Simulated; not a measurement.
**MnGa: magnetic order and moments**

An exercise on one series of results from a longer session: the logs are not shown, and one member is left open.

Program: an electronic-structure code. Level of theory: DFT PBE, scalar-relativistic, plane waves, PAW. These are calculated values, not measurements.

### The structure to begin with

Symmetry: P-6m2, No. 187, hexagonal system. Conventional cell: a = 2.747 Å, b = 2.747 Å, c = 4.119 Å, α = 90.00°, β = 90.00°, γ = 120.00°. Mn (site symmetry -6m2) is surrounded by 6 Ga at 2.60 Å and 6 Mn at 2.75 Å. Ga (site symmetry -6m2) is surrounded by 6 Mn at 2.60 Å and 6 Ga at 2.75 Å.

Structure file:

```
Mn Ga
1.0
     2.74740    0.00000    0.00000
    -1.37370    2.37932    0.00000
     0.00000    0.00000    4.11884
Mn Ga
1 1
Cartesian
  0.0000 0.0000 0.0000
  0.0000 1.5862 2.0594
```

Source of the structure: the Materials Project (structure only). It is taken as it stands there.

Set-up of the first run:

input.yaml reads:

```yaml
crystal:
  lattice:
    - [2.7474042958, 0.0, 0.0]
    - [-1.3737021479, 2.3793219146, 0.0]
    - [0.0, 0.0, 4.118838]
  atoms:
    - { symbol: Mn, position: [0.0, 0.0, 0.0], spin: 4.0 }
    - { symbol: Ga, position: [0.33333333, 0.66666667, 0.5] }
basis:
  ecutwfc: 420
kpoints:
  mp_grid: { grid: [6, 6, 4] }
hamiltonian:
  xc: pbe
scf:
  occupations: { method: gaussian, width: 0.1 }
output:
  forces: true
  stress: true
  eigenvalues: true
  populations: true
magnetization:
  spin_polarized: true
```

On the command line:

```sh
dft run input.yaml --threads 1 --pin off --max-ram 2560MiB --backend cpu --events-out ev --progress --plain --runs-dir out
```

Steps of the session up to this table: Probe: one point at the start; The base run; Magnetic start: no spin polarisation; Magnetic start: ferromagnetic; Magnetic start: large parallel starting moments; Start: antiferromagnetic, doubled cell, propagation vector (0, 0, 1/2); Magnetic start: antiferromagnetic, doubled cell, propagation vector (0, 1/2, 0); Start: ferromagnetic, doubled cell; Start: antiferromagnetic, doubled cell, propagation vector (0, 1/2, 1/2); Start: small parallel starting moments.

One table of the session follows, with a row left open; its other results are not shown here.

It belongs to the step «Which state is lowest». 

```
                                                            start  energy above the lowest (meV/atom)  pressure (GPa)
                                                    ferromagnetic                                0.00            -1.2
                                  large parallel starting moments                                0.00            -1.2
                                  small parallel starting moments                                0.00            -1.2
  antiferromagnetic, doubled cell, propagation vector (0, 0, 1/2)                                7.41             0.0
  antiferromagnetic, doubled cell, propagation vector (0, 1/2, 0)                                   ?               ?
antiferromagnetic, doubled cell, propagation vector (0, 1/2, 1/2)                                32.8             0.4
                                                          no spin                                 146            -8.4
```

Q: Estimate the row for antiferromagnetic, doubled cell, propagation vector (0, 1/2, 0) from the others.

**Answer.** energy above the lowest (meV/atom): 9.11; pressure (GPa): 1.9. In the column «energy above the lowest (meV/atom)» it lies between antiferromagnetic, doubled cell, propagation vector (0, 0, 1/2) (7.41) and antiferromagnetic, doubled cell, propagation vector (0, 1/2, 1/2) (32.8).

To keep in mind: Where the doubled cell's mesh is not equivalent to the base mesh, its energy counts from a parallel run in the same cell.

Timing: 10 of the runs behind this (PBE single point; inputs of 2 to 4 atoms) took 4.6 s to 11 min of wall time each (median 45 s), on one thread of Arm Neoverse V1. The hosts were shared, and the program was a development build.
